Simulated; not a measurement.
# CdTe: frozen-core PAW against all-electron methods

```
Cd Te
1.0
     4.62467    0.00000    0.00000
    -2.31233    4.00508    0.00000
     0.00000    0.00000   10.49998
Cd Te
3 3
Direct
  0.00000 0.49363 0.66667
  0.50637 0.50637 0.00000
  0.49363 0.00000 0.33333
  0.00000 0.49712 0.16667
  0.50288 0.50288 0.50000
  0.49712 0.00000 0.83333
```

Atom numbers follow the list: Cd1, Cd2, Cd3, Te4, Te5, Te6.

Structure from Materials Project entry mp-1492 (possibly hypothetical), not relaxed further.

Spin–orbit coupling is left out, though it moves levels of the heavy atoms by tenths of an eV or more.

Levels of theory: DFT, PBE, PAW with the program's default frozen-core files, scalar-relativistic; DFT, PBE, all-electron PAW with datasets made for the crystal, scalar-relativistic; DFT, PBE, all-electron LAPW, scalar-relativistic.

For PAW: a Γ-centred 9×9×4 k mesh, Fermi–Dirac smearing of 0.03 eV, cutoff 420 eV, no spin polarisation. The crystal-made all-electron datasets (AE datasets) take a cutoff of 240 eV at this cell. LAPW targets a basis error of 0.5 meV/atom. The runs share mesh, smearing and spin set-up. Plane-wave (PAW) pressures include the program's estimate of the Pulay term.

Stress and pressure are positive in compression.

Spin–orbit coupling is left out, which moves gradients at and beside heavy atoms by some per cent and at worst by a factor of two.

In a metal, gradients converge slowly with the k mesh: the values move by tens of per cent from one mesh to another, at times in sign, so only the comparison on one mesh counts.

Levels count from the Fermi level.

```
                             quantity     PAW  AE datasets    LAPW
                       pressure (GPa)   -0.19        -0.18   -0.18
       highest filled level at M (eV)  -1.013       -1.013  -1.013
         lowest empty level at M (eV)   1.599        1.599   1.599
       highest filled level at A (eV)  -0.038       -0.038  -0.038
         lowest empty level at A (eV)   1.640        1.640   1.640
       highest filled level at Γ (eV)  -0.032       -0.032  -0.032
         lowest empty level at Γ (eV)   2.422        2.421   2.421
field gradient Vzz at Cd1 (10²¹ V/m²)    6.89         6.95       –
field gradient Vzz at Te4 (10²¹ V/m²)  -13.84       -13.62       –
```

PAW's pressure differs from the LAPW value by about 0.01 GPa or less. Datasets made for the crystal and LAPW share parts of one code, so their agreement isn't an independent check.

Timing: 3 timed runs behind this (inputs of 6 atoms) needed 54 s to 2.6 min of wall time each, on 2 threads of Intel Xeon Platinum 8488C (Sapphire Rapids). Launch command: `dft run input.yaml --threads 2 --pin off --max-ram 6144MiB --backend cpu --events-out ev --progress --plain --runs-dir out`. The hosts were shared with other jobs. The program was a development build.
